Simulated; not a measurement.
Input file:

```yaml
crystal:
  lattice:
    - [3.3756075, 0.09675, -0.0405705]
    - [0.09675, 3.2584755, 0.0534705]
    - [-0.0405705, 0.0534705, 3.21081]
  atoms:
    - { symbol: Hf, position: [0.016496124, -0.0010883721, 0.0757364341] }
    - { symbol: Ru, position: [0.483503876, 0.5010883721, 0.4242635659] }
basis:
  ecutwfc: 420
kpoints:
  mp_grid: { grid: [12, 12, 12] }
hamiltonian:
  xc: pbe
scf:
  occupations: { method: gaussian, width: 0.1 }
output:
  forces: true
  stress: true
  eigenvalues: true
```

Command:
```bash
dft run input.yaml --threads 1 --pin off --max-ram 1331MiB --backend cpu --events-out ev --progress --plain --runs-dir out
```

These are results of DFT PBE, scalar-relativistic, plane waves, PAW, not measurements.

From the run's log, abridged (iterations and final results):

```
SCF iter   1: F=—  HF=-21600.810115 eV  |F-HF|=—  |Δ(HF+E_count)|=         —  Δρ=6.01e-3  dr2=1.27e-2  ethr=1.77e-3  ⟨swp⟩=5.2  Hψ=83972  notcnv=0
SCF iter   2: F=—  HF=-21600.809051 eV  |F-HF|=—  |Δ(HF+E_count)|=   1.06e-3  Δρ=3.27e-3  dr2=4.12e-3  ethr=3.03e-5  ⟨swp⟩=2.0  Hψ=35649  notcnv=0
SCF iter   3: F=—  HF=-21600.808333 eV  |F-HF|=—  |Δ(HF+E_count)|=   7.18e-4  Δρ=6.22e-4  dr2=1.90e-4  ethr=9.80e-6  ⟨swp⟩=2.0  Hψ=26039  notcnv=0
SCF iter   4: F=—  HF=-21600.808282 eV  |F-HF|=—  |Δ(HF+E_count)|=   5.17e-5  Δρ=1.60e-4  dr2=1.28e-5  ethr=4.52e-7  ⟨swp⟩=2.1  Hψ=35221  notcnv=0
SCF iter   5: F=—  HF=-21600.808257 eV  |F-HF|=—  |Δ(HF+E_count)|=   2.50e-5  Δρ=7.32e-5  dr2=1.58e-6  ethr=3.05e-8  ⟨swp⟩=2.0  Hψ=35881  notcnv=0
SCF iter   6: F=—  HF=-21600.808254 eV  |F-HF|=—  |Δ(HF+E_count)|=   2.18e-6  Δρ=4.26e-5  dr2=5.08e-7  ethr=3.75e-9  ⟨swp⟩=2.2  Hψ=39384  notcnv=0
SCF iter   7: F=-21600.808254 eV  HF=-21600.808254 eV  |F-HF|=1.45e-8  |Δ(HF+E_count)|=   2.04e-7  Δρ=1.33e-5  dr2=5.30e-8  ethr=2.38e-10  ⟨swp⟩=5.9  Hψ=105859  notcnv=0
SCF 1 converged in 7 iterations: F = -21600.808254 eV  dr2 = 5.30e-8
SCF converged after 7 iterations
Free energy (F): -21600.808254 eV
Harris-Foulkes:  -21600.808254 eV  (|F-HF|=1.45e-8)
Internal energy: -21600.805922 eV  (E = F + TS)
E sigma→0 (E₀):  -21600.807088 eV
Entropy (-TS):   -0.002332 eV (-1.166 meV/atom)
Fermi energy:    21.563739 eV
--- Per-component energies (eV) ---
  E_band       = 0.945914
  E_kinetic    = 944.115914
  E_local      = -6419.285338  (includes V_loc(G=0)·N_el)
  E_nonlocal   = -898.457561
  E_hartree    = 2843.134525
  E_xc         = -492.257926
  E_vxc        = -507.451240  (∫ρ·V_xc dr)
  E_paw        = -10390.943174  (= ΣΔE_a)
  E_vpaw       = 1195.761159  (= ΣTr[D̂ρ^β])
  E_aug_tail   = -0.000182  (compensation charges beyond the density's cutoff)
  E_ewald      = -7187.112180
  E_smearing   = -0.002332  (= −TS)
--- Forces (eV/Å), atoms counted from 1 ---
  atom   1  Hf    -1.13442751     0.54128758    -2.71600210
  atom   2  Ru     1.13443502    -0.54128134     2.71596620
--- Stress (GPa, compression-positive) ---
        6.394087      -7.560320       5.108957
       -7.560320       9.665036      -3.244664
        5.108962      -3.244667       4.934259
  P = ⅓ Tr σ = 6.9978 GPa (69.978 kbar)
--- Band table (eV; the first three rows and the last of 868) ---
  k-point 0: bands = ["-50.8195", "-40.2859", "-20.9531", "-20.8301", "-20.7612", "-8.8911", "-8.8624", "-8.8190", "9.7732", "9.7793", "9.7845", "9.7889", "9.8010", "9.8128", "9.8224", "14.1231", "16.5689", "17.6125", "19.2230", "20.3468", "20.7365", "22.0262", "24.4975", "26.1457", "26.1812", "27.8366"]
  k-point 1: bands = ["-50.8191", "-40.2848", "-20.9525", "-20.8297", "-20.7667", "-8.9174", "-8.8627", "-8.8175", "9.7748", "9.7803", "9.7833", "9.7870", "9.8000", "9.8126", "9.8222", "14.2727", "16.6232", "17.7122", "19.2532", "20.3150", "20.6783", "22.0929", "24.3297", "25.7683", "25.8533", "27.7118"]
  k-point 2: bands = ["-50.8180", "-40.2819", "-20.9507", "-20.8285", "-20.7814", "-8.9915", "-8.8609", "-8.8132", "9.7746", "9.7807", "9.7820", "9.7864", "9.7974", "9.8123", "9.8217", "14.7041", "16.7787", "17.9782", "19.3376", "20.2252", "20.5261", "22.2814", "23.8774", "25.0498", "25.1675", "27.4644"]
  k-point 867: bands = ["-50.8046", "-40.2485", "-21.0037", "-20.8972", "-20.8376", "-9.2290", "-9.0959", "-9.0316", "9.7635", "9.7842", "9.7865", "9.7908", "9.8105", "9.8168", "9.8260", "18.3647", "18.5783", "18.8661", "20.2113", "20.3893", "20.7845", "21.4783", "21.8340", "27.1317", "27.5054", "27.7094"]
```

The run converged.

Spin–orbit coupling is left out, which can shift energies with elements as heavy as these.

The PBE single point behind this (2 atoms in its input) took 2 min of wall time on one thread (processor not recorded). The program was a development build.
